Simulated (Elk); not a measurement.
# Pb (Fm-3m) in Elk: a series of runs

One crystal, Pb, is run at these levels: PBE; tasks: bands dos.

All numbers are computed with Elk 11.2.3 (patched build); they aren't measurements. Logs are shortened: lines on timing, memory, paths and dates and some standing lists are left out, and cuts for length are marked.

### Step 1. The structure

It takes space group Fm-3m (No. 225, cubic). Conventional cell: a = 4.950 Å, b = 4.950 Å, c = 4.950 Å, α = 90.00°, β = 90.00°, γ = 90.00°. Pb (site symmetry m-3m) is surrounded by 12 Pb at 3.50 Å.

### Step 2. Bands dos, PBE

elk.in

```
tasks
  0
  21
  10
  33
  43
  53

xctype
  20

rgkmax
  10.0

gmaxvr
  20.0

lmaxapw
  10

lmaxo
  8

nrmtscf
  1.5

nxlo
  2

lorbcnd
  .true.

nempty
  8

epspot
  1e-06

epsengy
  1e-05

maxscl
  120

stype
  3

swidth
  0.001837466

wplot
  200 100 1
  -0.6 0.5

plot1d
  10 80
  0.0 0.0 0.0
  0.5 0.0 0.5
  0.5 0.25 0.75
  0.375 0.375 0.75
  0.0 0.0 0.0
  0.5 0.5 0.5
  0.625 0.25 0.625
  0.5 0.25 0.75
  0.5 0.5 0.5
  0.375 0.375 0.75

plot3d
  0 0 0
  1 0 0
  0 1 0
  0 0 1
  18 18 18

tshift
  .false.

sppath
  './'

avec
  0.00000000000 4.67710995297 4.67710995297
  4.67710995297 0.00000000000 4.67710995297
  4.67710995297 4.67710995297 0.00000000000

atoms
  1
  'Pb.in'
  1
  0.0000000000 0.0000000000 0.0000000000   0.000 0.000 0.000

ngridk
  9 9 9
```

Pb.in

```
 'Pb'                                       : spsymb
 'lead'                                     : spname
  -82.0000                                  : spzn
   377702.4943                              : spmass
  0.220863E-06    2.8000    53.2955    700    : rminsp, rmt, rmaxsp, nrmt
  24                                        : nstsp
   1   0   1   2.00000  T                   : nsp, lsp, ksp, occsp, spcore
   2   0   1   2.00000  T
   2   1   1   2.00000  T
   2   1   2   4.00000  T
   3   0   1   2.00000  T
   3   1   1   2.00000  T
   3   1   2   4.00000  T
   3   2   2   4.00000  T
   3   2   3   6.00000  T
   4   0   1   2.00000  T
   4   1   1   2.00000  T
   4   1   2   4.00000  T
   4   2   2   4.00000  T
   4   2   3   6.00000  T
   4   3   3   6.00000  T
   4   3   4   8.00000  T
   5   0   1   2.00000  T
   5   1   1   2.00000  T
   5   1   2   4.00000  T
   5   2   2   4.00000  F
   5   2   3   6.00000  F
   6   0   1   2.00000  F
   6   1   1   1.00000  F
   6   1   2   1.00000  F
   1                                        : apword
    0.1500   0  F                           : apwe0, apwdm, apwve
   0                                        : nlx
   5                                        : nlorb
   0   2                                    : lorbl, lorbord
    0.1500   0  F                           : lorbe0, lorbdm, lorbve
    0.1500   1  F
   1   2                                    : lorbl, lorbord
    0.1500   0  F                           : lorbe0, lorbdm, lorbve
    0.1500   1  F
   2   2                                    : lorbl, lorbord
    0.1500   0  F                           : lorbe0, lorbdm, lorbve
    0.1500   1  F
   2   2                                    : lorbl, lorbord
    0.1500   0  F                           : lorbe0, lorbdm, lorbve
   -0.7322   0  T
   0   2                                    : lorbl, lorbord
    0.1500   0  F                           : lorbe0, lorbdm, lorbve
   -0.4439   0  T
```

Potentials or basis: APW+lo converged.

Launch:

```sh
OMP_NUM_THREADS=2 elk
```

INFO.OUT:

```text
┌─────────────────────────┐
│ Elk code version 11.2.3 │
└─────────────────────────┘

All units are atomic (Hartree, Bohr, etc.)

┌─────────────────────────────────────────────────┐
│ Ground-state run starting from atomic densities │
└─────────────────────────────────────────────────┘

Lattice vectors :
   0.000000000       4.677109953       4.677109953
   4.677109953       0.000000000       4.677109953
   4.677109953       4.677109953       0.000000000

Reciprocal lattice vectors :
 -0.6716952745      0.6716952745      0.6716952745
  0.6716952745     -0.6716952745      0.6716952745
  0.6716952745      0.6716952745     -0.6716952745

Unit cell volume      :    204.6269047
Brillouin zone volume :    1.212207231

Muffin-tin inner radius fraction :   0.1000000000E-01

Nuclei treated as point charges

Species : 1 (Pb)
 parameters loaded from : Pb.in
 name : lead
 nuclear charge    :   -82.00000000
 electronic charge :    82.00000000
 atomic mass :    377702.4943
 muffin-tin radius :    2.800000000
 number of radial points in muffin-tin :   1049
 inner part over the whole radius :   0.9991470427E-02
 number on inner part of muffin-tin    :    761
 approximate nuclear radius :   0.1047603524E-03
 number of mesh points to nuclear radius :    412
 atomic positions (lattice), magnetic fields (Cartesian) :
  1 :   0.00000000  0.00000000  0.00000000    0.00000000  0.00000000  0.00000000

Total number of atoms per unit cell :    1
Total muffin-tin volume :    91.95232258
 ratio of muffin-tin to unit cell volume :   0.4493657504

Spin treatment :
 spin-unpolarised

Number of Bravais lattice symmetries :   48
Number of crystal symmetries         :   48
Crystal has inversion symmetry
Real symmetric eigensolver will be used

k-point grid :      9     9     9
k-point offset :    0.000000000       0.000000000       0.000000000
k-point set is reduced with full crystal symmetry group
Total number of k-points :       35

Muffin-tin radius times maximum |G+k| :    10.00000000
 using average radius
Maximum |G+k| for APW functions       :    3.571428571
Maximum (1/2)|G+k|²                   :    6.377551020
Maximum |G| for potential and density :    20.00000000
Constant for pseudocharge density :   14
 order of it for each species :   21
 order of it for pair densities of each species (exact exchange by exxq0 0: 23) :   19
Radial integration step length :    1

G-vector grid sizes :     45    45    45
Number of G-vectors :    27581

Maximum angular momentum used for
 APW functions            :   10
 outer part of muffin-tin :    8
 inner part of muffin-tin :    2

Total nuclear charge    :   -82.00000000
Total core charge       :    68.00000000
Total valence charge    :    14.00000000
Total excess charge     :    0.000000000
Total electronic charge :    82.00000000

Effective Wigner radius, rₛ :   0.8414340667

Number of empty states         :      8
Total number of valence states :     16
Total number of core states    :     68

Conduction state local-orbitals added automatically
Third-order local-orbitals added for an l without core states : F
Total number of local-orbitals :    112

Exchange-correlation functional :     20     0     0
 Perdew-Burke-Ernzerhof, Phys. Rev. Lett. 77, 3865 (1996)
 gradient requirement :    1
 generalised gradient approximation (GGA)

[... 17 lines left out ...]

Energies :
 Fermi                       :     0.98223735293496E-01
 sum of occupied eigenvalues :     -12953.765913941
 electron kinetic            :      24369.806343214
 core electron kinetic       :      24241.254688845
 Coulomb                     :     -44908.501942078
 Coulomb potential           :     -36805.194220406
 nuclear-nuclear             :     -1647.8451915998
 electron-nuclear            :     -49743.503271795
 Madelung                    :     -26505.904831875
 xc potential                :     -518.37803674857
 exchange                    :     -385.24265671275
 correlation                 :     -5.0537530896030
 electron entropic           :    -0.11893637696435E-03
 total energy                :     -20928.992127603

Density of states at Fermi energy :    10.85884218
 (states/Hartree/unit cell)

Estimated indirect band gap :   0.8350144371E-02
 from k-point 32 to k-point 20
Estimated direct band gap   :   0.5858578988E-01
 at k-point 19

Charges :
 core                        :    68.00000000
 valence                     :    14.00000000
 interstitial                :    1.717281708
 muffin-tins (core leakage)
  species : 1 (Pb)
   atom 1                    :    80.28271829     (  0.1224204429E-02)
 total in muffin-tins        :    80.28271829
 total calculated charge     :    81.99882383
 total charge                :    82.00000000
 error                       :   0.1176170515E-02

┌─────────────────┐
│ Loop number : 2 │
└─────────────────┘

Energies :
 Fermi                       :     0.99422986245165E-01
 sum of occupied eigenvalues :     -12953.696731960
 electron kinetic            :      24368.721212312
 core electron kinetic       :      24240.312002356
 Coulomb                     :     -44908.516571381
 Coulomb potential           :     -36805.157664349
 nuclear-nuclear             :     -1647.8451915998
 electron-nuclear            :     -49743.563730985
 Madelung                    :     -26505.937739207
 xc potential                :     -517.26027992321
 exchange                    :     -385.24373293187
 correlation                 :     -5.0537622073327
 electron entropic           :    -0.11879213159259E-03
 total energy                :     -20930.092973001

Density of states at Fermi energy :    10.84925834
 (states/Hartree/unit cell)

Estimated indirect band gap :   0.8301625982E-02
 from k-point 32 to k-point 20
Estimated direct band gap   :   0.5861332490E-01
 at k-point 19

Charges :
 core                        :    68.00000000
 valence                     :    14.00000000
 interstitial                :    1.716707267
 muffin-tins (core leakage)
  species : 1 (Pb)
   atom 1                    :    80.28329273     (  0.1223484946E-02)
 total in muffin-tins        :    80.28329273
 total calculated charge     :    81.99882454
 total charge                :    82.00000000
 error                       :   0.1175462699E-02

RMS change in Kohn-Sham potential (target) :   0.1410619203     (  0.1000000000E-05)
Absolute change in total energy (target)   :    1.100845398     (  0.1000000000E-04)

[... 13 loops left out; their totals and residuals stand in TOTENERGY.OUT and RMSDVS.OUT ...]

┌──────────────────┐
│ Loop number : 16 │
└──────────────────┘

Energies :
 Fermi                       :     0.24453162548384
 sum of occupied eigenvalues :     -12943.119663620
 electron kinetic            :      24370.217419890
 core electron kinetic       :      24240.484996842
 Coulomb                     :     -44908.539972929
 Coulomb potential           :     -36802.430043175
 nuclear-nuclear             :     -1647.8451915998
 electron-nuclear            :     -49745.688445196
 Madelung                    :     -26507.324951341
 xc potential                :     -510.90704033475
 exchange                    :     -385.28889213161
 correlation                 :     -5.0539061699265
 electron entropic           :    -0.11416318830615E-03
 total energy                :     -20928.665465504

Density of states at Fermi energy :    10.71240643
 (states/Hartree/unit cell)

Estimated indirect band gap :   0.8477386484E-02
 from k-point 31 to k-point 32
Estimated direct band gap   :   0.5194282628E-01
 at k-point 32

Charges :
 core                        :    68.00000000
 valence                     :    14.00000000
 interstitial                :    1.670867173
 muffin-tins (core leakage)
  species : 1 (Pb)
   atom 1                    :    80.32913283     (  0.1178995952E-02)
 total in muffin-tins        :    80.32913283
 total calculated charge     :    81.99886941
 total charge                :    82.00000000
 error                       :   0.1130588978E-02

RMS change in Kohn-Sham potential (target) :   0.8992580750E-08 (  0.1000000000E-05)
Absolute change in total energy (target)   :   0.4426368832E-05 (  0.1000000000E-04)

Convergence targets achieved

┌──────────────────┐
│ Loop number : 17 │
└──────────────────┘

Energies :
 Fermi                       :     0.24453162420202
 sum of occupied eigenvalues :     -12943.119663726
 electron kinetic            :      24370.217419878
 core electron kinetic       :      24240.484996819
 Coulomb                     :     -44908.539972913
 Coulomb potential           :     -36802.430043164
 nuclear-nuclear             :     -1647.8451915998
 electron-nuclear            :     -49745.688445173
 Madelung                    :     -26507.324951331
 xc potential                :     -510.90704043952
 exchange                    :     -385.28889213124
 correlation                 :     -5.0539061699311
 electron entropic           :    -0.11416318808491E-03
 total energy                :     -20928.665465500

Density of states at Fermi energy :    10.71240642
 (states/Hartree/unit cell)

Estimated indirect band gap :   0.8477386497E-02
 from k-point 31 to k-point 32
Estimated direct band gap   :   0.5194282633E-01
 at k-point 32

Charges :
 core                        :    68.00000000
 valence                     :    14.00000000
 interstitial                :    1.670867173
 muffin-tins (core leakage)
  species : 1 (Pb)
   atom 1                    :    80.32913283     (  0.1178995950E-02)
 total in muffin-tins        :    80.32913283
 total calculated charge     :    81.99886941
 total charge                :    82.00000000
 error                       :   0.1130588977E-02

┌──────────────────────────────┐
│ Self-consistent loop stopped │
└──────────────────────────────┘

Warning : core states of species 1 leak from the muffin-tin :   0.1178995950E-02

Wrote STATE.OUT
```

Run time: 24 s. Hardware: 2 threads of Arm Neoverse V2, shared host; peak memory 0.12 GiB.

Results:

* Free energy: -569497.9996 eV
* Band gap along the path: none (metal or under the smearing width)
* Density of states at the Fermi level: 0.39 states/eV per cell

Levels at the corners of the path, in eV from the Fermi level:
```csv
point,band 5,band 6,band 7,band 8,band 9,band 10
Γ,-16.75,-11.62,7.57,7.57,7.57,9.88
X,-16.58,-6.57,-3.13,2.19,2.19,5.53
W,-16.58,-6.47,-1.23,-1.23,0.41,11.01
K,-16.62,-6.66,-2.14,-1.08,3.12,6.62
Γ,-16.75,-11.62,7.57,7.57,7.57,9.88
L,-16.62,-7.99,-4.07,5.73,5.73,9.37
U,-16.62,-6.66,-2.14,-1.08,3.12,6.62
W,-16.58,-6.47,-1.23,-1.23,0.41,11.01
L,-16.62,-7.99,-4.07,5.73,5.73,9.37
K,-16.62,-6.66,-2.14,-1.08,3.12,6.62
```

States per cell in windows of 1 eV (zero at the Fermi level; states under -8 eV left out):
| from (eV) | total | Pb1_p | Pb1_s | Pb1_d | Pb1_f |
| --- | --- | --- | --- | --- | --- |
| -8.0 | 0.73 | 0.02 | 0.53 | 0.01 | 0.00 |
| -7.0 | 0.25 | 0.00 | 0.19 | 0.00 | 0.00 |
| -6.0 | 0.00 | 0.00 | 0.00 | 0.00 | 0.00 |
| -5.0 | 0.00 | 0.00 | 0.00 | 0.00 | 0.00 |
| -4.0 | 0.15 | 0.06 | 0.00 | 0.00 | 0.00 |
| -3.0 | 0.66 | 0.28 | 0.03 | 0.01 | 0.00 |
| -2.0 | 0.58 | 0.24 | 0.05 | 0.01 | 0.00 |
| -1.0 | 0.51 | 0.22 | 0.04 | 0.02 | 0.00 |
| 0.0 | 0.47 | 0.21 | 0.03 | 0.02 | 0.00 |
| 1.0 | 0.68 | 0.31 | 0.03 | 0.03 | 0.01 |
| 2.0 | 0.83 | 0.40 | 0.02 | 0.04 | 0.01 |
| 3.0 | 0.65 | 0.33 | 0.01 | 0.03 | 0.01 |
| 4.0 | 0.68 | 0.37 | 0.01 | 0.03 | 0.01 |
| 5.0 | 0.52 | 0.31 | 0.01 | 0.02 | 0.01 |
| 6.0 | 0.35 | 0.15 | 0.01 | 0.03 | 0.01 |
| 7.0 | 0.51 | 0.07 | 0.02 | 0.08 | 0.02 |

Caveat: spin-orbit coupling is left out, which moves the levels of the heavy elements; some core charge leaks from the spheres.

(Part 1 of 2 ends here.)
